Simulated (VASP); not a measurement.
Runs of VASP 6.6.1 on YSe. It takes space group Fm-3m (No. 225, cubic). Conventional cell: a = 5.750 Å, b = 5.750 Å, c = 5.750 Å, α = 90.00°, β = 90.00°, γ = 90.00°. Y (site symmetry m-3m) is surrounded by 6 Se at 2.88 Å. Se (site symmetry m-3m) has 6 Y at 2.88 Å as nearest neighbours. 

| task | cell | gap on the mesh (eV) | pressure (GPa) |
| --- | --- | --- | --- |
| electric field gradients | volume scaled by 1.06, crystal datasets | none | -3.3 |
| single point | as given | none | (a) |
| single point | volume scaled by 1.06 | none | -3.3 |
| electric field gradients | volume scaled by 0.9405, crystal datasets | none | 6.7 |

Alike in all rows: level PBE; potentials or basis VASP PAW PBE potentials, release 64 (Y_sv, Se); no spin polarisation; k mesh 7 × 7 × 7; cutoff (eV) 520; smearing fermi-dirac 0.03 eV.

Question: Estimate the missing entries.

Answer: (a) 0.9.

A k mesh can miss the band edges, and the runs leave out spin-orbit coupling on Se, Y.

A gap of «none» marks a metal or a gap under the smearing width.

Time and hardware: 4 timed runs behind this (inputs of 2 atoms) needed 18 to 26 s of wall time each, on one MPI rank of Intel Xeon Platinum 8259CL (Skylake/Cascade Lake). Launch command: `mpirun -np 1 vasp_std > vasp.out`. The hosts were shared with other jobs.
